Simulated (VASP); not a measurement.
Here is a VASP 6.6.1 calculation.

INCAR

```
SYSTEM = MgSe
  PREC = Accurate
  ENCUT = 900
  EDIFF = 1E-8
  ISMEAR = 0
  SIGMA = 0.02
  LREAL = .False.
  LASPH = .True.
  NELM = 100
  ALGO = Normal
  ISIF = 2
  LWAVE = .False.
  LCHARG = .False.
  GGA = PE
  ADDGRID = .False.
```

KPOINTS

```
Automatic mesh
0
Gamma
  8 8 8
  0 0 0
```

The input POSCAR:

```
MgSe
1.0
    0.0000000000      2.9689276942      2.9689276942
    2.9689276942      0.0000000000      2.9689276942
    2.9689276942      2.9689276942      0.0000000000
Se Mg
1 1
Direct
    0.7500000000      0.7500000000      0.7500000000
    0.0000000000      0.0000000000      0.0000000000
```

Potentials or basis: VASP PAW PBE potentials, release 64 (Se, Mg).

Launch:

```sh
$ cat potpaw_PBE.64/Se/POTCAR potpaw_PBE.64/Mg/POTCAR > POTCAR
$ mpirun -np 1 vasp_std > vasp.out
```

(1) Estimate the pressure.

(2) Predict the band gap on the k mesh.

Results:

(1) 1.3 GPa.

(2) 2.66 eV, direct.

The PBE single point behind this (2 atoms in its input) needed 17 s on one MPI rank of Intel Xeon 6975P-C (Granite Rapids). The host was shared, so the time is rough.
